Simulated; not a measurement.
**Ca₅Si₂N₆: 14N nuclear quadrupole resonance**

Cell: a computed structure from the Materials Project (it need not be an observed phase).

```
Ca Si N
1.0
     4.90487   -3.02007    0.00000
     4.90487    3.02007    0.00000
    -2.26635    0.00000   12.52284
Ca Si N
10 4 12
Direct
  0.67509 0.19544 0.50099
  0.38115 0.61885 0.75000
  0.93224 0.76098 0.28371
  0.61885 0.38115 0.25000
  0.80456 0.32491 0.99901
  0.19544 0.67509 0.00099
  0.76098 0.93224 0.78371
  0.32491 0.80456 0.49901
  0.06776 0.23902 0.71629
  0.23902 0.06776 0.21629
  0.90708 0.64643 0.57589
  0.64643 0.90708 0.07589
  0.35357 0.09292 0.92411
  0.09292 0.35357 0.42411
  0.39070 0.30676 0.85249
  0.89750 0.98504 0.12736
  0.34492 0.20660 0.06224
  0.98504 0.89750 0.62736
  0.60930 0.69324 0.14751
  0.65508 0.79340 0.93776
  0.01496 0.10250 0.37264
  0.30676 0.39070 0.35249
  0.79340 0.65508 0.43776
  0.10250 0.01496 0.87264
  0.20660 0.34492 0.56224
  0.69324 0.60930 0.64751
```

Atom numbers follow the list; atoms alike are taken as one site, whose name carries the number of the first.

Computed with an electronic-structure code: DFT, r2SCAN, plane waves and PAW, scalar-relativistic, 500 eV cutoff, Γ-centred 6×6×3 k-points, Fermi–Dirac smearing 0.02 eV.

14N: I = 1, Q = 20.44 mb (year-2017 value). Static lattice, zero field.

(1) Predict the zero-field 14N lines of each site.

Results:

(1) For I = 1 the lines are ν± = (3/4)|C_Q|(1 ± η/3) and ν₀ = |C_Q|η/2.

```tsv
site	atoms	V_zz (10²¹ V/m²)	C_Q (MHz)	η	line frequencies (MHz)
N15	15, 19, 22, 26	-0.60	-0.296	0.84	0.124, 0.160, 0.284
N16	16, 18, 21, 24	-1.08	-0.534	0.57	0.152, 0.325, 0.476
N17	17, 20, 23, 25	-1.92	-0.950	0.70	0.334, 0.546, 0.880
```

At N17 V_zz stands upright on the plane of its two bonds (within 9°).

Timing: the run behind this (26 atoms in its input) took 4.2 min of wall time on one thread of Intel Xeon Platinum 8259CL (Skylake/Cascade Lake). Launch command: `dft run input.yaml --threads 1 --pin off --max-ram 2560MiB --backend cpu --events-out ev --progress --plain --runs-dir out`. The host was shared, and the program was a development build.
